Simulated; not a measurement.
# CsCdF3: properties at the relaxed cell

An exercise on one series of results from a longer session: the logs are not shown, and one member is left open.

Program: an electronic-structure code. Level of theory: DFT PBE, scalar-relativistic, plane waves, PAW. These are calculated values, not measurements.

2 further runs of the same task are left out: 2 set aside as unsound or not needed.

## The structure to begin with

Symmetry: Pm-3m, No. 221, cubic system. Conventional cell: a = 4.553 Å, b = 4.553 Å, c = 4.553 Å, α = 90.00°, β = 90.00°, γ = 90.00°. Cs (site symmetry m-3m) has 12 F at 3.22 Å as nearest neighbours. Cd (site symmetry m-3m) is surrounded by 6 F at 2.28 Å. Around F (site symmetry 4/mmm) lie 2 Cd at 2.28 Å and 4 Cs at 3.22 Å.

Structure file:

```cif
data_structure
_symmetry_space_group_name_H-M 'P 1'
_symmetry_Int_Tables_number 1
_cell_length_a 4.5532
_cell_length_b 4.5532
_cell_length_c 4.5532
_cell_angle_alpha 90.000
_cell_angle_beta 90.000
_cell_angle_gamma 90.000
_cell_volume 94.39
loop_
_atom_site_label
_atom_site_type_symbol
_atom_site_fract_x
_atom_site_fract_y
_atom_site_fract_z
_atom_site_occupancy
Cs1 Cs 0.00000 0.00000 0.00000 1
Cd1 Cd 0.50000 0.50000 0.50000 1
F1 F 0.00000 0.50000 0.50000 1
F2 F 0.50000 0.00000 0.50000 1
F3 F 0.50000 0.50000 0.00000 1
```

It goes back to an entry of the Materials Project.

It is the result of an earlier relaxation at this level (volume 18.88 Å³/atom; gap on the mesh: 3.28 eV).

Set-up of the first run:

The input, input.yaml:

```yaml
crystal:
  lattice:
    - [4.5531597378, 0.0, 0.0]
    - [0.0, 4.5531597378, 0.0]
    - [0.0, 0.0, 4.5531597378]
  atoms:
    - { symbol: Cs, position: [0.0, 0.0, 0.0] }
    - { symbol: Cd, position: [0.5, 0.5, 0.5] }
    - { symbol: F, position: [0.0, 0.5, 0.5] }
    - { symbol: F, position: [0.5, 0.0, 0.5] }
    - { symbol: F, position: [0.5, 0.5, 0.0] }
basis:
  ecutwfc: 500
kpoints:
  mp_grid: { grid: [6, 6, 6] }
  band_path:
    path:
      - [[0.0, 0.0, 0.0], [0.0, 0.5, 0.0], [0.5, 0.5, 0.0], [0.0, 0.0, 0.0], [0.5, 0.5, 0.5], [0.0, 0.5, 0.0]]
      - [[0.5, 0.5, 0.5], [0.5, 0.5, 0.0]]
    npoints: 14
hamiltonian:
  xc: r2scan
scf:
  occupations: { method: gaussian, width: 0.02 }
  n_extra_bands: 12
output:
  forces: true
  stress: true
  eigenvalues: true
  populations: true
  dos: { projected: true, de: 0.02, nscf_kmesh: { grid: [9, 9, 9] } }
  bader: true
  write_density: true
  write_potential: true
  elf: true
  volumetric_format: npy
```

Launch:

```sh
dft run input.yaml --threads 2 --pin off --max-ram 5120MiB --backend cpu --events-out ev --progress --plain --runs-dir out
```

Steps of the session up to this table: Level of theory: r2SCAN; Band edges anywhere in the zone (r2SCAN); Eigenvalues a small step from each edge (r2SCAN); The same geometry with PBE with spin-orbit coupling; Band edges anywhere in the zone (PBE with spin-orbit coupling); Eigenvalues a small step from each edge (PBE with spin-orbit coupling); The same geometry with PBEsol.

One table of the session follows, with a row left open; its other results are not shown here.

| level | gap (eV) | pressure (GPa) |
| --- | --- | --- |
| PBE | 3.28 | 0.0 |
| r2SCAN | 4.03 | -2.9 |
| PBE with spin-orbit coupling | 3.27 | 0.0 |
| PBEsol | ? | ? |

Estimate the missing values for PBEsol.

**Answer.** gap (eV): 3.11; pressure (GPa): -3.3. In the column «gap (eV)» it is the lowest.

All at the geometry relaxed with the first.

Cost: 7 of the runs behind this (inputs of 5 atoms) took 5.6 to 42 s of wall time each (median 27 s), on 2 threads of Arm Neoverse V2. Among them: PBEsol single point, 18 s; r2SCAN single point, 27 s; PBE single point with spin-orbit coupling, 39 s. Each time covers all that its run computed. The hosts were shared, and the program was a development build.
